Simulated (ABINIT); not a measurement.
# CaF2 (Fluorite) (Fm-3m) in ABINIT: notebook

The runs below take CaF2 (Fluorite) through single point, with PBEsol, r2SCAN.

Everything below comes from runs of ABINIT 10.8.3 (patched build). Logs are shortened: lines on timing, memory, paths and dates and some standing lists are left out, and cuts for length are marked. The log counts tension as positive stress, the text compression.

### 1 The structure

Symmetry: Fm-3m, No. 225, cubic system. The conventional cell has a = 5.462 Å, b = 5.462 Å, c = 5.462 Å, α = 90.00°, β = 90.00°, γ = 90.00°. Ca (site symmetry m-3m) is surrounded by 8 F at 2.37 Å. Around F (site symmetry -43m) lie 4 Ca at 2.37 Å.

### 2 Single point, PBEsol

Input file run.abi:

```
pp_dirpath "./"
pseudos "Ca.GGA_PBE-JTH.xml, F.GGA_PBE-JTH.xml"

acell 3.8622172388 3.8622172388 3.8622172388 Angstrom
rprim
     0.0000000000     0.7071067812     0.7071067812
     0.7071067812     0.0000000000     0.7071067812
     0.7071067812     0.7071067812     0.0000000000
ntypat 2
znucl 20 9
natom 3
typat 1 2 2
xcart
     0.0000000000     0.0000000000     0.0000000000
     7.7412630695     7.7412630695     7.7412630695
     2.5804210232     2.5804210232     2.5804210232

ecut 23.0
pawecutdg 45.0

kptopt 1
ngkpt 6 6 6
nshiftk 1
shiftk 0.0 0.0 0.0

ixc -116133

nband 16
occopt 3
tsmear 0.05 eV

nstep 100
tolvrs 1.0e-9

iomode 3
prtwf 0
prtden 0
prteig 0
prtebands 0
enunit 2
```

Potentials or basis: JTH PAW PBE v2.0.

Run with:

```
$ abinit run.abi > log 2>&1
```

run.abo:

```text
.Version 10.8.3 of ABINIT
 Symmetries : space group Fm -3 m (#225); Bravais cF (face-center cubic)
================================================================================
 Values of the parameters that define the memory need of the present run
     intxc =       0    ionmov =       0      iscf =      17    lmnmax =      18
     lnmax =       6     mgfft =      32  mpssoang =       3    mqgrid =    3001
     natom =       3  nloc_mem =       2    nspden =       1   nspinor =       1
    nsppol =       1      nsym =      48    n1xccc =       1    ntypat =       2
    occopt =       3   xclevel =       2
       mpw =        1464          nfft =       32768          nkpt =          16
 PAW method is used; the additional fine FFT grid is defined by:
   mgfftf=        48    nfftf =    110592
================================================================================
================================================================================

--------------------------------------------------------------------------------
------------- Echo of variables that govern the present computation ------------
--------------------------------------------------------------------------------
 -outvars: echo values of preprocessed input variables --------
            acell      7.2985328201E+00  7.2985328201E+00  7.2985328201E+00 Bohr
              amu      4.00780000E+01  1.89984032E+01
             ecut      2.30000000E+01 Hartree
           enunit           2
              ixc     -116133
         kptrlatt        6    0    0      0    6    0      0    0    6
          kptrlen      4.37911969E+01
            natom           3
            nband          16
            ngfft          32      32      32
          ngfftdg          48      48      48
             nkpt          16
            nstep         100
             nsym          48
           ntypat           2
           occopt           3
        pawecutdg      4.50000000E+01 Hartree
         pawxcdev           0
           prtden           0
        prtebands           0
           prteig           0
            prtwf           0
            rprim      0.0000000000E+00  7.0710678120E-01  7.0710678120E-01
                       7.0710678120E-01  0.0000000000E+00  7.0710678120E-01
                       7.0710678120E-01  7.0710678120E-01  0.0000000000E+00
          spgroup         225
           tolvrs      1.00000000E-09
           tsmear      1.83746611E-03 Hartree
            typat      1  2  2
           useylm           1
           xangst      0.0000000000E+00  0.0000000000E+00  0.0000000000E+00
                       4.0965000000E+00  4.0965000000E+00  4.0965000000E+00
                       1.3655000000E+00  1.3655000000E+00  1.3655000000E+00
            xcart      0.0000000000E+00  0.0000000000E+00  0.0000000000E+00
                       7.7412630748E+00  7.7412630748E+00  7.7412630748E+00
                       2.5804210249E+00  2.5804210249E+00  2.5804210249E+00
             xred      0.0000000000E+00  0.0000000000E+00  0.0000000000E+00
                       7.5000000000E-01  7.5000000000E-01  7.5000000000E-01
                       2.5000000000E-01  2.5000000000E-01  2.5000000000E-01
            znucl       20.00000    9.00000

================================================================================

 chkinp: Checking input parameters for consistency.

================================================================================
== DATASET  1 ==================================================================

--- !DatasetInfo
iteration_state: {dtset: 1, }
dimensions: {natom: 3, nkpt: 16, mband: 16, nsppol: 1, nspinor: 1, nspden: 1, mpw: 1464, }
cutoff_energies: {ecut:  23.0, pawecutdg:  45.0, }
electrons: {nelect:   2.40000000E+01, charge:   0.00000000E+00, occopt:   3.00000000E+00, tsmear:   1.83746611E-03, }
meta: {optdriver: 0, ionmov: 0, optcell: 0, iscf: 17, paral_kgb: 0, }
...

 Real(R)+Recip(G) space primitive vectors, cartesian coordinates (Bohr,Bohr^-1):
 R(1)=  0.0000000  5.1608420  5.1608420  G(1)= -0.0968834  0.0968834  0.0968834
 R(2)=  5.1608420  0.0000000  5.1608420  G(2)=  0.0968834 -0.0968834  0.0968834
 R(3)=  5.1608420  5.1608420  0.0000000  G(3)=  0.0968834  0.0968834 -0.0968834
 Unit cell volume ucvol=  2.7491073E+02 bohr^3
 Angles (23,13,12)=  6.00000000E+01  6.00000000E+01  6.00000000E+01 degrees

 Coarse grid specifications (used for wave-functions):

 getcut: wavevector=  0.0000  0.0000  0.0000  ngfft=  32  32  32
         ecut(hartree)=     23.000   => boxcut(ratio)=   2.03089

 Fine grid specifications (used for densities):

 getcut: wavevector=  0.0000  0.0000  0.0000  ngfft=  48  48  48
         ecut(hartree)=     45.000   => boxcut(ratio)=   2.17788

--- Pseudopotential description ------------------------------------------------
- pspini: atom type   1  psp file is ./Ca.GGA_PBE-JTH.xml
 Pseudopotential format is: paw10
 basis_size (lnmax)=  6 (lmn_size= 18), orbitals=   0   0   1   1   2   2
 Spheres core radius: rc_sph= 1.91415326
 Shapefunction is SIN type: shapef(r)=[sin(pi*r/rshp)/(pi*r/rshp)]**2
 Radius for shape functions =  1.70813664
 Compensation charge density is not taken into account in XC energy/potential

- pspini: atom type   2  psp file is ./F.GGA_PBE-JTH.xml
 Pseudopotential format is: paw10
 basis_size (lnmax)=  4 (lmn_size=  8), orbitals=   0   0   1   1
 Spheres core radius: rc_sph= 1.40288605
 Shapefunction is SIN type: shapef(r)=[sin(pi*r/rshp)/(pi*r/rshp)]**2
 Radius for shape functions =  1.20455331
 Compensation charge density is not taken into account in XC energy/potential

   6.63721049E+02                                ecore*ucvol(ha*bohr**3)
--------------------------------------------------------------------------------

[... 7 lines left out ...]

     iter   Etot(hartree)      deltaE(h)  residm     nres2
 ETOT  1  -85.886262189634    -8.589E+01 9.052E-02 1.855E+01
 ETOT  2  -85.895690253591    -9.428E-03 9.488E-03 1.021E+01
 ETOT  3  -85.889107334992     6.583E-03 2.318E-03 7.847E-01
 ETOT  4  -85.889673969819    -5.666E-04 2.081E-03 3.396E-02
 ETOT  5  -85.889857834231    -1.839E-04 1.521E-03 6.724E-03
 ETOT  6  -85.889989112607    -1.313E-04 1.332E-03 4.159E-04
 ETOT  7  -85.890002903022    -1.379E-05 1.734E-03 3.141E-05
 ETOT  8  -85.890003000217    -9.719E-08 1.239E-03 9.109E-07
 ETOT  9  -85.890003011504    -1.129E-08 1.765E-03 1.678E-08
 ETOT 10  -85.890003011907    -4.031E-10 9.858E-04 1.475E-09
 ETOT 11  -85.890003011912    -4.917E-12 1.094E-03 1.771E-10

 At SCF step   11       nres2   =  1.77E-10 < tolvrs=  1.00E-09 =>converged.

 Cartesian components of stress tensor (hartree/bohr^3)
  sigma(1 1)=  6.97267309E-05  sigma(3 2)=  0.00000000E+00
  sigma(2 2)=  6.97267309E-05  sigma(3 1)=  0.00000000E+00
  sigma(3 3)=  6.97267309E-05  sigma(2 1)=  0.00000000E+00

--- !ResultsGS
iteration_state: {dtset: 1, }
comment   : Summary of ground state results
lattice_vectors:
- [  0.0000000,   5.1608420,   5.1608420, ]
- [  5.1608420,   0.0000000,   5.1608420, ]
- [  5.1608420,   5.1608420,   0.0000000, ]
lattice_lengths: [   7.29853,    7.29853,    7.29853, ]
lattice_angles: [ 60.000,  60.000,  60.000, ] # degrees, (23, 13, 12)
lattice_volume:   2.7491073E+02
convergence: {deltae: -4.917E-12, res2:  1.771E-10, residm:  1.094E-03, diffor: null, }
etotal    :  -8.58900030E+01
entropy   :   0.00000000E+00
fermie    :   1.41467361E-01
cartesian_stress_tensor: # hartree/bohr^3
- [  6.97267309E-05,   0.00000000E+00,   0.00000000E+00, ]
- [  0.00000000E+00,   6.97267309E-05,   0.00000000E+00, ]
- [  0.00000000E+00,   0.00000000E+00,   6.97267309E-05, ]
pressure_GPa:  -2.0514E+00
xred      :
- [  0.0000E+00,   0.0000E+00,   0.0000E+00, Ca]
- [  7.5000E-01,   7.5000E-01,   7.5000E-01,  F]
- [  2.5000E-01,   2.5000E-01,   2.5000E-01,  F]
cartesian_forces: # hartree/bohr
- [  2.03806768E-31,  -6.79355895E-32,  -6.79355895E-32, ]
- [ -4.07613537E-31,   1.35871179E-31,   1.35871179E-31, ]
- [  2.03806768E-31,  -6.79355895E-32,  -6.79355895E-32, ]
force_length_stats: {min:   2.25316860E-31, max:   4.50633720E-31, mean:   3.00422480E-31, }
...

 Integrated electronic density in atomic spheres:
 ------------------------------------------------
 Atom  Sphere_radius  Integrated_density
    1        1.91415          7.40127415
    2        1.40289          5.69406899
    3        1.40289          5.69406899

================================================================================

 ----iterations are completed or convergence reached----

 Mean square residual over all n,k,spin=   83.203E-07; max=  10.943E-04
 reduced coordinates (array xred) for    3 atoms
       0.000000000000      0.000000000000      0.000000000000
       0.750000000000      0.750000000000      0.750000000000
       0.250000000000      0.250000000000      0.250000000000
 rms dE/dt=  1.2145E-30; max dE/dt=  2.1036E-30; dE/dt below (all hartree)
    1       0.000000000000      0.000000000000      0.000000000000
    2      -0.000000000000      0.000000000000      0.000000000000
    3       0.000000000000      0.000000000000      0.000000000000

 cartesian coordinates (angstrom) at end:
    1      0.00000000000000     0.00000000000000     0.00000000000000
    2      4.09650000003453     4.09650000003453     4.09650000003453
    3      1.36550000001151     1.36550000001151     1.36550000001151

 cartesian forces (hartree/bohr) at end:
    1      0.00000000000000    -0.00000000000000    -0.00000000000000
    2     -0.00000000000000     0.00000000000000     0.00000000000000
    3      0.00000000000000    -0.00000000000000    -0.00000000000000
 frms,max,avg= 1.8397045E-31 4.0761354E-31   0.000E+00  0.000E+00  0.000E+00 h/b

 cartesian forces (eV/Angstrom) at end:
    1      0.00000000000000    -0.00000000000000    -0.00000000000000
    2     -0.00000000000000     0.00000000000000     0.00000000000000
    3      0.00000000000000    -0.00000000000000    -0.00000000000000
 frms,max,avg= 9.4601407E-30 2.0960331E-29   0.000E+00  0.000E+00  0.000E+00 e/A
 length scales=  7.298532820092  7.298532820092  7.298532820092 bohr
              =  3.862217238800  3.862217238800  3.862217238800 angstroms
 Fermi (or HOMO) energy (hartree) =   0.14147   Average Vxc (hartree)=  -0.35958
 Eigenvalues (hartree) for nkpt=  16  k points:
 kpt#   1, nband= 16, wtk=  0.00463, kpt=  0.0000  0.0000  0.0000 (reduced coord)
  -1.29777   -0.70998   -0.68108   -0.60030   -0.60030   -0.60030   -0.06004   -0.06004
  -0.06004    0.00910    0.00910    0.00910    0.27959    0.35401    0.35401    0.43120
      occupation numbers for kpt#   1
   2.00000    2.00000    2.00000    2.00000    2.00000    2.00000    2.00000    2.00000
   2.00000    2.00000    2.00000    2.00000    0.00000    0.00000    0.00000    0.00000
 prteigrs : prtvol=0 or 1, do not print more k-points.

 Fermi (or HOMO) energy (eV) =   3.84952   Average Vxc (eV)=  -9.78468
 Eigenvalues (   eV  ) for nkpt=  16  k points:
 kpt#   1, nband= 16, wtk=  0.00463, kpt=  0.0000  0.0000  0.0000 (reduced coord)
 -35.31418  -19.31952  -18.53308  -16.33487  -16.33487  -16.33487   -1.63367   -1.63367
  -1.63367    0.24768    0.24768    0.24768    7.60793    9.63307    9.63307   11.73342
 prteigrs : prtvol=0 or 1, do not print more k-points.

--- !EnergyTerms
iteration_state     : {dtset: 1, }
comment             : Components of total free energy in Hartree
kinetic             :  2.95819989349987E+01
hartree             :  2.29541564795706E+01
xc                  : -1.12675471888085E+01
Ewald energy        : -6.00259886379396E+01
psp_core            :  2.41431477742721E+00
local_psp           : -7.37675642041747E+01
PAW spherical_terms :  4.22062653164874E+00
internal            : -8.58900033072776E+01
'-kT*entropy'       :  1.87990621797807E-15
total_energy        : -8.58900033072776E+01
total_energy_eV     : -2.33718605466292E+03
...

--- !EnergyTermsDC
iteration_state     : {dtset: 1, }
comment             : '"Double-counting" decomposition of free energy'
band_energy         : -9.28928637314174E+00
Ewald energy        : -6.00259886379396E+01
psp_core            :  2.41431477742721E+00
xc_dc               : -1.95089776191090E+01
PAW spherical_terms :  5.19934840851340E-01
internal            : -8.58900030119118E+01
'-kT*entropy'       :  1.87990621797807E-15
total_energy_dc     : -8.58900030119118E+01
total_energy_dc_eV  : -2.33718604662560E+03
...

--- !EnergyTermsWithPAWCore
iteration_state     : {dtset: 1, }
comment             : 'Components of total free energy, including PAW core contributions'
Total energy        : -8.79017061815475E+02
Total energy DC     : -8.79017061520109E+02
Total energy (eV)   : -2.39192727858682E+04
Total energy DC (eV): -2.39192727778309E+04
...

 Cartesian components of stress tensor (hartree/bohr^3)
  sigma(1 1)=  6.97267309E-05  sigma(3 2)=  0.00000000E+00
  sigma(2 2)=  6.97267309E-05  sigma(3 1)=  0.00000000E+00
  sigma(3 3)=  6.97267309E-05  sigma(2 1)=  0.00000000E+00

-Cartesian components of stress tensor (GPa)         [Pressure= -2.0514E+00 GPa]
- sigma(1 1)=  2.05143125E+00  sigma(3 2)=  0.00000000E+00
- sigma(2 2)=  2.05143125E+00  sigma(3 1)=  0.00000000E+00
- sigma(3 3)=  2.05143125E+00  sigma(2 1)=  0.00000000E+00

== END DATASET(S) ==============================================================
================================================================================

 -outvars: echo values of variables after computation  --------
            acell      7.2985328201E+00  7.2985328201E+00  7.2985328201E+00 Bohr
           etotal     -8.5890003012E+01
            fcart      2.0380676838E-31 -6.7935589459E-32 -6.7935589459E-32
                      -4.0761353675E-31  1.3587117892E-31  1.3587117892E-31
                       2.0380676838E-31 -6.7935589459E-32 -6.7935589459E-32
            rprim      0.0000000000E+00  7.0710678120E-01  7.0710678120E-01
                       7.0710678120E-01  0.0000000000E+00  7.0710678120E-01
                       7.0710678120E-01  7.0710678120E-01  0.0000000000E+00
           strten      6.9726730891E-05  6.9726730891E-05  6.9726730891E-05
                       0.0000000000E+00  0.0000000000E+00  0.0000000000E+00
           xangst      0.0000000000E+00  0.0000000000E+00  0.0000000000E+00
                       4.0965000000E+00  4.0965000000E+00  4.0965000000E+00
                       1.3655000000E+00  1.3655000000E+00  1.3655000000E+00
             xred      0.0000000000E+00  0.0000000000E+00  0.0000000000E+00
                       7.5000000000E-01  7.5000000000E-01  7.5000000000E-01
                       2.5000000000E-01  2.5000000000E-01  2.5000000000E-01
 Calculation completed.
```

It took 29 s on 1 thread of Arm Neoverse N1, shared host; peak memory 0.11 GiB.

Results:

- Free energy: -2337.1860 eV
- Pressure: -2.1 GPa
- Band gap on the k mesh: 7.10 eV, indirect (least direct gap 7.36 eV)
- Valence electrons inside the program's atomic spheres: Ca 7.40; F 5.69

Caveat: the PAW data sets were made with another functional, which shifts forces and pressure a little.

(Part 1 of 2 ends here.)
